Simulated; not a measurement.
# What moves the field gradients of Ta₃N₅?

Cell of run 1: a refined structure from the COD, atoms as given.

```yaml
crystal:
  lattice:
    - [1.94310, -5.10590, 0.00000]
    - [1.94310, 5.10590, 0.00000]
    - [0.00000, 0.00000, 10.26240]
  atoms:
    - { symbol: Ta, position: [0.80290, 0.19710, 0.75000] }
    - { symbol: Ta, position: [0.19710, 0.80290, 0.25000] }
    - { symbol: Ta, position: [0.86545, 0.13455, 0.05906] }
    - { symbol: Ta, position: [0.13455, 0.86545, 0.55906] }
    - { symbol: Ta, position: [0.13455, 0.86545, 0.94094] }
    - { symbol: Ta, position: [0.86545, 0.13455, 0.44094] }
    - { symbol: N, position: [0.23678, 0.76322, 0.75000] }
    - { symbol: N, position: [0.76322, 0.23678, 0.25000] }
    - { symbol: N, position: [0.95299, 0.04701, 0.61949] }
    - { symbol: N, position: [0.04701, 0.95299, 0.11949] }
    - { symbol: N, position: [0.04701, 0.95299, 0.38051] }
    - { symbol: N, position: [0.95299, 0.04701, 0.88051] }
    - { symbol: N, position: [0.69138, 0.30862, 0.57378] }
    - { symbol: N, position: [0.30862, 0.69138, 0.07378] }
    - { symbol: N, position: [0.30862, 0.69138, 0.42622] }
    - { symbol: N, position: [0.69138, 0.30862, 0.92622] }
```

Atom numbers follow the list; atoms alike are taken as one site, whose name carries the number of the first.

Relaxed positions (PBE, cell held):

```
CELL_PARAMETERS angstrom
1.94310 -5.10590 0.00000
1.94310 5.10590 0.00000
0.00000 0.00000 10.26240
ATOMIC_POSITIONS crystal
Ta 0.80167 0.19833 0.75000
Ta 0.19833 0.80167 0.25000
Ta 0.86626 0.13374 0.05967
Ta 0.13374 0.86626 0.55967
Ta 0.13374 0.86626 0.94033
Ta 0.86626 0.13374 0.44033
N 0.23633 0.76367 0.75000
N 0.76367 0.23633 0.25000
N 0.95302 0.04698 0.62004
N 0.04698 0.95302 0.12004
N 0.04698 0.95302 0.37996
N 0.95302 0.04698 0.87996
N 0.69051 0.30949 0.57337
N 0.30949 0.69051 0.07337
N 0.30949 0.69051 0.42663
N 0.69051 0.30949 0.92663
```

All runs are DFT with the program (plane waves and PAW, scalar-relativistic unless spin–orbit coupling is named, Γ-centred meshes, Fermi–Dirac smearing where given) in this cell.

Run 1: PBE, gradients read without the response of the cores, atoms as given; 420 eV, 8×8×3 k-points, smearing 0.02 eV.
Run 2: PBE, gradients read without the response of the cores, atoms relaxed; 420 eV, 8×8×3 k-points, smearing 0.02 eV.
Run 3: r2SCAN, gradients read without the response of the cores, at the relaxed atoms; 500 eV, 8×8×3 k-points, smearing 0.02 eV.
Run 4: PBE with spin–orbit coupling, gradients read without the response of the cores, at the relaxed atoms; 420 eV, 8×8×3 k-points, smearing 0.02 eV.
Run 5: PBE, gradients read without the response of the cores, at the relaxed atoms; 350 eV, 8×8×3 k-points, smearing 0.02 eV; this cutoff lies below the one recommended for these PAW files.

(1) What does each run give, and what moves the gradients most?

Answers

(1) 

```tsv
run	Ta1 V_zz (η)	Ta3 V_zz (η)	N9 V_zz (η)
1	-9.83 (0.13)	8.86 (0.59)	-2.44 (0.84)
2	-9.32 (0.07)	9.59 (0.65)	-2.45 (0.76)
3	-9.80 (0.13)	9.64 (0.68)	-2.45 (0.81)
4	-9.17 (0.06)	9.74 (0.65)	-2.43 (0.76)
5	-9.29 (0.07)	9.59 (0.64)	-2.41 (0.76)
```

V_zz in 10²¹ V/m²; 3 of the 5 sets of like atoms are followed. Against run 1, the gradient tensors on these sites move by at most 1.23 in run 2 (Ta1), 1.30 in run 3 (Ta1), 1.28 in run 4 (Ta1), 1.24 in run 5 (Ta1). Taken one at a time, the positions of the atoms (as given or relaxed) move the tensors on these sites by up to 1.23 (largest principal value of the change, on Ta1), the functional (r2SCAN with its higher cutoff) by 0.62 (Ta3), spin–orbit coupling by 0.19 (Ta3), the cutoff by 0.04 (N9). On Ta1 V_xx and V_yy change places between runs (or their axes turn by over 50°), so η hides a larger change.

The cell isn't the equilibrium one in runs 1, 2, 5 (calculated pressure 5, 5, 5 GPa), and the entry's cell may itself be off.

Time and hardware: 5 timed runs behind this (inputs of 16 atoms) took 33 s to 7.8 min of wall time each (median 88 s), on one thread of Intel Xeon Platinum 8259CL (Skylake/Cascade Lake). Launch command: `dft run input.yaml --threads 1 --pin off --max-ram 3072MiB --backend cpu --events-out ev --progress --plain --runs-dir out`. The hosts were shared, and the program was a development build.
